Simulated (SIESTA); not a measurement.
**P2Ru under changes of volume**

One of the cells (14.713 Å³/atom); the others are scaled copies at fixed shape and fractional positions:

```
Ru P
1.0
     5.15079    0.00000    0.00000
     0.00000    5.93052    0.00000
     0.00000    0.00000    2.88991
Ru P
2 4
Direct
  0.50000 0.50000 0.50000
  0.00000 0.00000 0.00000
  0.33830 0.87270 0.50000
  0.66170 0.12730 0.50000
  0.83830 0.62730 0.00000
  0.16170 0.37270 0.00000
```

* Program: SIESTA 5.4.2
* Functional: PBEsol
* Potentials or basis: PseudoDojo 0.4 standard (PBEsol files)
* Basis: DZP (energy shift 0.003 Ry; two zetas on semicore shells)
* Grid cutoff: 800 Ry
* Energy shift: 0.003 Ry
* k mesh: 5 × 5 × 9
* Occupations: fermi-dirac, width 0.05 eV
* Spin: no spin polarisation

```csv
volume (Å³/atom),energy over the lowest point (meV/atom),pressure (GPa),gap on the mesh (eV),largest force (eV/Å)
13.559,43.08,16.3,0.64,0.328
13.847,18.96,10.6,0.65,0.266
14.136,?,?,?,?
14.713,0.00,-2.9,0.63,0.151
15.001,8.49,-6.5,0.62,0.150
15.290,23.13,-9.7,0.61,0.166
```

Task: What does the run at 14.136 Å³/atom give?

Result: Energy over the lowest point 4.37 meV/atom; pressure 5.7 GPa; gap on the mesh 0.65 eV; largest force 0.214 eV/Å.

Worked out: A Birch-Murnaghan fit of order 3 (a polynomial in V^(-2/3)) to the other rows has its minimum at 14.50 Å³/atom with B0 = V·E''(V) = 207 GPa and B' = 4.6 at fixed shape and positions, which overstates the stiffness. It gives 4.36 meV/atom at 14.136 Å³/atom, against the run's 4.37, and -dE/dV = 5.6 GPa, against 5.7. A parabola through the other rows of the gap, of slope -0.139 eV per unit of ln V there, gives 0.64 eV, against the run's 0.65.

Energies are extrapolated to zero smearing.

Caveats: an odd mesh through Γ misses points on the zone boundary, where band edges often lie; the basis of atomic orbitals isn't converged, which shifts pressures, moduli and gaps. Spin-orbit coupling on Ru is left out.

Cost: 6 timed runs behind this (PBEsol single point; inputs of 6 atoms) took 94 s to 1.8 min of wall time each (median 1.7 min), on one thread of AMD EPYC 9R45 (Zen 5). Launch command of the longest: `siesta P2Ru.fdf > P2Ru.out 2>&1`. The hosts were shared with other jobs, which can slow a run.
